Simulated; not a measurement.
Method: DFT PBE, scalar-relativistic, plane waves, PAW. Settings: cutoff 420 eV, Γ-centred meshes no coarser than 0.19 Å⁻¹ for metals and 0.3 Å⁻¹ for insulators (2π included), Gaussian smearing.

Temperature and zero-point effects are left out. Larger cells and other orderings weren't all tried, so the list isn't exhaustive. For metals, differences of a few meV/atom aren't resolved. No run is spin-polarised.

(1) Order these relaxed structures of Nb5Si3 by energy, lowest first, with the energy over the lowest of them.
A.

```xyz
16
Lattice="7.5712 0.0000 0.0000 -3.7856 6.5569 0.0000 0.0000 0.0000 5.2754" Properties=species:S:1:pos:R:3 pbc="T T T"
Nb    1.8959    0.0000    1.3188
Nb    0.9479    1.6419    3.9565
Nb   -0.9479    1.6419    1.3188
Nb    5.6753    0.0000    3.9565
Nb    2.8377    4.9150    1.3188
Nb   -2.8377    4.9150    3.9565
Nb    0.0000    4.3712    0.0000
Nb    3.7856    2.1856    2.6377
Nb    3.7856    2.1856    0.0000
Nb    0.0000    4.3712    2.6377
Si    4.5965    0.0000    1.3188
Si    2.2983    3.9807    3.9565
Si   -2.2983    3.9807    1.3188
Si    2.9747    0.0000    3.9565
Si    1.4873    2.5761    1.3188
Si   -1.4873    2.5761    3.9565
```

B.

```xyz
16
Lattice="-3.3011 3.3011 5.9605 3.3011 -3.3011 5.9605 3.3011 3.3011 -5.9605" Properties=species:S:1:pos:R:3 pbc="T T T"
Nb    1.0974    4.3985    1.7768
Nb    2.2037    1.0974    1.7768
Nb    2.2037   -1.0974    7.7373
Nb    1.0974    2.2037    7.7373
Nb    1.0974    2.2037    4.1837
Nb    2.2037   -1.0974    4.1837
Nb    2.2037    1.0974   -1.7768
Nb    1.0974    4.3985   -1.7768
Nb    0.0000    0.0000    0.0000
Nb    0.0000    0.0000    5.9605
Si    0.0000    0.0000    2.9803
Si    0.0000    0.0000    8.9408
Si   -0.8529    2.4482    5.9605
Si    0.8529    2.4482    0.0000
Si    4.1540    0.8529    0.0000
Si    2.4482    0.8529    5.9605
```

Results:

(1) B (0 meV/atom), A (92 meV/atom).

Run times: 4 of the runs behind this (PBE cell relaxation) needed 5.4 s to 8.3 min of wall time each, on 1 to 4 threads of Arm Neoverse N1 or Arm Neoverse V1 (where recorded). Launch command of the longest: `dft run input.yaml --threads 1 --pin off --max-ram 2560MiB --backend cpu --events-out ev --progress --plain --runs-dir out`. Some hosts were shared with other jobs. The program was a development build.
